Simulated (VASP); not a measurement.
# WS2 in VASP: settings compared, part 2 of 2

VASP 6.6.1. Earlier steps stand in the parts before.

**5. Band structure, r2SCAN**

INCAR reads:

```
SYSTEM = WS2
  ALGO = All
  AMIN = 0.01
  DIPOL = 0.5 0.5 0.500
  EDIFF = 1E-6
  ENCUT = 520
  IDIPOL = 3
  ISIF = 2
  ISMEAR = 0
  KPAR = 4
  LASPH = .TRUE.
  LCHARG = .FALSE.
  LDIPOL = .TRUE.
  LMAXMIX = 4
  LMIXTAU = .TRUE.
  LREAL = .FALSE.
  LVACPOTAV = .TRUE.
  LVHAR = .TRUE.
  LWAVE = .FALSE.
  METAGGA = R2SCAN
  NBANDS = 49
  NELM = 120
  PREC = Accurate
  SIGMA = 0.03
```

KPOINTS reads:

```
k-points
0
G
  12 12 1
  0 0 0
```

POSCAR reads:

```
WS2                                     
1.0
    3.1561256143     -0.0000000000      0.0000000000
   -1.5780628072      2.7332849557      0.0000000000
    0.0000000000      0.0000000000     33.6250000000
  S               W             
     6     3
Direct
     0.3333333300000021    0.6666666699999979    0.2723105646498177
     0.3333333300000021    0.6666666699999979    0.3660349466220147
     0.6666666699999979    0.3333333300000021    0.4531816292978916
     0.6666666699999979    0.3333333300000021    0.5468183707021084
     0.3333333300000021    0.6666666699999979    0.6339650533779854
     0.3333333300000021    0.6666666699999979    0.7276894353501823
     0.6666666699999979    0.3333333300000021    0.3192010153483770
     0.3333333300000021    0.6666666699999979    0.5000000000000000
     0.6666666699999979    0.3333333300000021    0.6807989846516229
```

KPOINTS_OPT reads:

```
explicit points
67
Reciprocal
 0.0000000000  0.0000000000  0.0000000000 1
 0.0357142900  0.0000000000  0.0000000000 1
 0.0714285700  0.0000000000  0.0000000000 1
 0.1071428600  0.0000000000  0.0000000000 1
 0.1428571400  0.0000000000  0.0000000000 1
 0.1785714300  0.0000000000  0.0000000000 1
 0.2142857100  0.0000000000  0.0000000000 1
 0.2500000000  0.0000000000  0.0000000000 1
 0.2857142900  0.0000000000  0.0000000000 1
 0.3214285700  0.0000000000  0.0000000000 1
 0.3571428600  0.0000000000  0.0000000000 1
 0.3928571400  0.0000000000  0.0000000000 1
 0.4285714300  0.0000000000  0.0000000000 1
 0.4642857100  0.0000000000  0.0000000000 1
 0.5000000000  0.0000000000  0.0000000000 1
 0.4791666700  0.0416666700  0.0000000000 1
 0.4583333300  0.0833333300  0.0000000000 1
 0.4375000000  0.1250000000  0.0000000000 1
 0.4166666700  0.1666666700  0.0000000000 1
 0.3958333300  0.2083333300  0.0000000000 1
 0.3750000000  0.2500000000  0.0000000000 1
 0.3541666700  0.2916666700  0.0000000000 1
 0.3333333300  0.3333333300  0.0000000000 1
 0.3137254900  0.3137254900  0.0000000000 1
 0.2941176500  0.2941176500  0.0000000000 1
 0.2745098000  0.2745098000  0.0000000000 1
 0.2549019600  0.2549019600  0.0000000000 1
 0.2352941200  0.2352941200  0.0000000000 1
 0.2156862700  0.2156862700  0.0000000000 1
 0.1960784300  0.1960784300  0.0000000000 1
 0.1764705900  0.1764705900  0.0000000000 1
 0.1568627500  0.1568627500  0.0000000000 1
 0.1372549000  0.1372549000  0.0000000000 1
 0.1176470600  0.1176470600  0.0000000000 1
 0.0980392200  0.0980392200  0.0000000000 1
 0.0784313700  0.0784313700  0.0000000000 1
 0.0588235300  0.0588235300  0.0000000000 1
 0.0392156900  0.0392156900  0.0000000000 1
 0.0196078400  0.0196078400  0.0000000000 1
 0.0000000000  0.0000000000  0.0000000000 1
 0.0000000000  0.0000000000  0.0000000000 1
 0.0060733500 -0.0030366800  0.0000000000 1
-0.0060733500  0.0030366800  0.0000000000 1
 0.0177139500 -0.0088569700  0.0000000000 1
-0.0177139500  0.0088569700  0.0000000000 1
 0.0000000000  0.0052596800  0.0000000000 1
-0.0000000000 -0.0052596800  0.0000000000 1
 0.0000000000  0.0153407300  0.0000000000 1
-0.0000000000 -0.0153407300  0.0000000000 1
 0.5000000000  0.0000000000  0.0000000000 1
 0.5060733500 -0.0030366800  0.0000000000 1
 0.4939266500  0.0030366800  0.0000000000 1
 0.5177139500 -0.0088569700  0.0000000000 1
 0.4822860500  0.0088569700  0.0000000000 1
 0.5000000000  0.0052596800  0.0000000000 1
 0.5000000000 -0.0052596800  0.0000000000 1
 0.5000000000  0.0153407300  0.0000000000 1
 0.5000000000 -0.0153407300  0.0000000000 1
 0.3333333300  0.3333333300  0.0000000000 1
 0.3394066800  0.3302966500  0.0000000000 1
 0.3272599800  0.3363700100  0.0000000000 1
 0.3510472800  0.3244763600  0.0000000000 1
 0.3156193800  0.3421903000  0.0000000000 1
 0.3333333300  0.3385930100  0.0000000000 1
 0.3333333300  0.3280736500  0.0000000000 1
 0.3333333300  0.3486740600  0.0000000000 1
 0.3333333300  0.3179926000  0.0000000000 1
```

Potentials or basis: VASP PAW PBE potentials, release 64 (S, W_sv).

The run is started by

```sh
cat potpaw_PBE.64/S/POTCAR potpaw_PBE.64/W_sv/POTCAR > POTCAR
mpirun -np 4 vasp_std > vasp.out
```

OUTCAR:

```text
SYSTEM = WS2
   EDIFF = 1E-6
   ENCUT = 520
   ISIF = 2
   ISMEAR = 0
   LASPH = .TRUE.
   LREAL = .FALSE.
   METAGGA = R2SCAN
   NELM = 120
   PREC = Accurate

 ion  position               nearest neighbor table
   1  0.333  0.667  0.272-   7 2.41   7 2.41   7 2.41
   2  0.333  0.667  0.366-   7 2.41   7 2.41   7 2.41
   3  0.667  0.333  0.453-   8 2.41   8 2.41   8 2.41
   4  0.667  0.333  0.547-   8 2.41   8 2.41   8 2.41
   5  0.333  0.667  0.634-   9 2.41   9 2.41   9 2.41
   6  0.333  0.667  0.728-   9 2.41   9 2.41   9 2.41
   7  0.667  0.333  0.319-   2 2.41   2 2.41   2 2.41   1 2.41   1 2.41   1 2.41
   8  0.333  0.667  0.500-   3 2.41   4 2.41   3 2.41   4 2.41   3 2.41   4 2.41
   9  0.667  0.333  0.681-   5 2.41   5 2.41   5 2.41   6 2.41   6 2.41   6 2.41

  LATTYP: Found a hexagonal cell.
 ALAT       =     3.1561256143
 C/A-ratio  =    10.6538852090

  Lattice vectors:

 A1 = (   3.1561256143,   0.0000000000,   0.0000000000)
 A2 = (  -1.5780628072,   2.7332849557,   0.0000000000)
 A3 = (   0.0000000000,   0.0000000000,  33.6250000000)

[... 201 lines left out ...]
      5     -38.4981      2.00000
      6     -38.4981      2.00000
[... 977 lines left out ...]
     48       5.3395      0.00000
     49       6.9412      0.00000

------------------------ aborting loop because EDIFF is reached ----------------------------------------

 vacuum level on the upper side and lower side of the slab       (xc-potential included)        -0.020        -0.020

  FORCE on cell =-STRESS in cart. coord.  units (eV):
  Direction    XX          YY          ZZ          XY          YZ          ZX
  --------------------------------------------------------------------------------------
  -------------------------------------------------------------------------------------
  Total        2.4562448      2.4562448      0.1916773     -0.0000000      0.0000000     -0.0000000
  in kB       13.5669037     13.5669036      1.0587167     -0.0000000      0.0000000     -0.0000000
  external PRESSURE =       9.3975080 kB  Pullay stress =       0.0000000 kB

 VOLUME and BASIS-vectors are now :
 -----------------------------------------------------------------------------
  energy-cutoff  :      520.00
  volume of cell :      290.07
      direct lattice vectors                 reciprocal lattice vectors
     3.156125614  0.000000000  0.000000000     0.316844170  0.182930067  0.000000000
    -1.578062807  2.733284956  0.000000000     0.000000000  0.365860134  0.000000000
     0.000000000  0.000000000 33.625000000     0.000000000  0.000000000  0.029739777

 POSITION                                       TOTAL-FORCE (eV/Angst)
 -----------------------------------------------------------------------------------
     -0.00000      1.82219      9.15644         0.000000     -0.000000      0.160634
     -0.00000      1.82219     12.30793        -0.000000     -0.000000     -0.275783
      1.57806      0.91109     15.23823        -0.000000     -0.000000      0.261109
      1.57806      0.91109     18.38677        -0.000000     -0.000000     -0.261109
     -0.00000      1.82219     21.31707        -0.000000     -0.000000      0.275783
     -0.00000      1.82219     24.46856         0.000000     -0.000000     -0.160634
      1.57806      0.91109     10.73313         0.000000      0.000000     -0.088132
     -0.00000      1.82219     16.81250         0.000000     -0.000000     -0.000000
      1.57806      0.91109     22.89187        -0.000000      0.000000      0.088132
 -----------------------------------------------------------------------------------
    total drift:                               -0.000002      0.000001      0.000000

  FREE ENERGIE OF THE ION-ELECTRON SYSTEM (eV)
  ---------------------------------------------------
  free  energy   TOTEN  =      -210.1027944964 eV

  energy  without entropy=     -210.1027944964  energy(sigma->0) =     -210.10279450

 vacuum level on the upper side and lower side of the slab         6.907         6.907
```

OSZICAR:

```text
N       E                     dE             d eps       ncg     rms           ort
DAV:   1     0.629184396933E+03    0.62918E+03   -0.43020E+04   931   0.150E+03
DAV:   2    -0.173524614752E+03   -0.80271E+03   -0.77655E+03   931   0.386E+02
DAV:   3    -0.230281537377E+03   -0.56757E+02   -0.55716E+02   931   0.995E+01
DAV:   4    -0.232564123294E+03   -0.22826E+01   -0.22707E+01   931   0.198E+01
DAV:   5    -0.232619241887E+03   -0.55119E-01   -0.55053E-01   931   0.331E+00
SDA:   6    -0.202866094328E+03    0.29753E+02   -0.55053E-01   931   0.430E+02   0.000E+00
CGA:   7    -0.208724450443E+03   -0.58584E+01   -0.57964E+01   931   0.543E+01  -0.583E-01
CGA:   8    -0.209533931423E+03   -0.80948E+00   -0.80916E+00   931   0.270E+01  -0.576E-03
CGA:   9    -0.209853440597E+03   -0.31951E+00   -0.31940E+00   931   0.124E+01   0.159E-02
CGA:  10    -0.209980311494E+03   -0.12687E+00   -0.12687E+00   931   0.453E+00   0.134E-03
[... 45 further cycles ...]
DAV:  10    -0.262416515994E+05   -0.19938E-06     1828
       N       E                     dE             ncg
DAV:   1     0.178321390468E+05   -0.37544E+05     1140
DAV:   2     0.985381867436E+04   -0.79783E+04     1208
DAV:   3     0.939891556376E+04   -0.45490E+03     1160
DAV:   4     0.938494485150E+04   -0.13971E+02     1200
DAV:   5     0.938456045116E+04   -0.38440E+00     1296
DAV:   6     0.938454744763E+04   -0.13004E-01     1264
DAV:   7     0.938454682028E+04   -0.62735E-03     1376
DAV:   8     0.938454679577E+04   -0.24508E-04     1160
DAV:   9     0.938454679488E+04   -0.88881E-06      880
```

stdout:

```text
POSCAR found type information on POSCAR S W
 POSCAR found :  2 types and       9 ions
 scaLAPACK will be used
 -----------------------------------------------------------------------------
|                                                                             |
|                                                                             |
|     You enforced a specific xc type in the INCAR file but a different       |
[... 51 lines left out ...]
 gam= 0.427 g(H,U,f)=  0.189E-05 0.506E-07 0.390E-24 ort(H,U,f) = 0.535E-06 0.218E-07 0.366E-24
 gam= 0.427 trial= 0.428  step=  0.4871 mean=  0.4284
 final diagonalization occupied
 Start KPOINTS_OPT (optional k-point list driver)
k-point batch [1-19\67]
k-point batch [20-38\67]
k-point batch [39-57\67]
k-point batch [58-67\67]
```

Wall time 8.5 min (4 MPI ranks of Intel Xeon 6975P-C (Granite Rapids), shared host); peak memory 0.88 GiB.

What came out:

```
Free energy                            : -210.1028 eV
Largest force                          : 0.276 eV/Å
Band gap on the k mesh                 : 1.26 eV, indirect (least direct gap 1.98 eV)
Band gap along the path                : 1.26 eV, indirect (least direct gap 1.98 eV)
Ionisation potential of the upper face : 5.29 eV
```

Forces in eV/Å, atoms in the order of the input:
```
S    0.000  0.000  0.161
S    0.000  0.000 -0.276
S    0.000  0.000  0.261
S    0.000  0.000 -0.261
S    0.000  0.000  0.276
S    0.000  0.000 -0.161
W    0.000  0.000 -0.088
W    0.000  0.000  0.000
W    0.000  0.000  0.088
```

Levels at points of the mesh, in eV from the valence-band top:
| k point | band 37 | band 38 | band 39 | band 40 | band 41 | band 42 |
| --- | --- | --- | --- | --- | --- | --- |
| (0.00, 0.00, 0.00) | -0.99 | -0.39 | 0.00 | 2.52 | 2.52 | 2.53 |
| (0.50, 0.00, 0.00) | -1.69 | -1.60 | -1.54 | 2.53 | 2.55 | 2.57 |

Caveat: the PAW data sets were made with another functional, which shifts forces and pressure a little; spin-orbit coupling is left out, which moves the levels of the heavy elements. r2SCAN opens gaps a little over a GGA but as a rule still falls short of measured ones.

**6. Summary**

| task | level | spin | cutoff (eV) | by perturbation theory | dipole correction | gap on the mesh (eV) | largest force (eV/Å) |
| --- | --- | --- | --- | --- | --- | --- | --- |
| phonons | PBE+D3(BJ) | off | 600 | no | - | - | - |
| band structure | PBE+D3(BJ) | off | 520 | - | yes | 1.15 | - |
| band structure | PBE+D3(BJ) | SOC, no magnetisation | 520 | - | yes | - | 0.03 |
| band structure | r2SCAN | off | 520 | - | yes | 1.26 | 0.28 |

Alike in all rows: potentials or basis VASP PAW PBE potentials, release 64 (S, W_sv); cell as given; k mesh 12 × 12 × 1; smearing gaussian 0.03 eV.

Caveats: spin-orbit coupling is left out, which moves the levels of the heavy elements (some runs); the PAW data sets were made with another functional, which shifts forces and pressure a little (some runs).

Absolute energies hang on the potentials; compare differences alone.
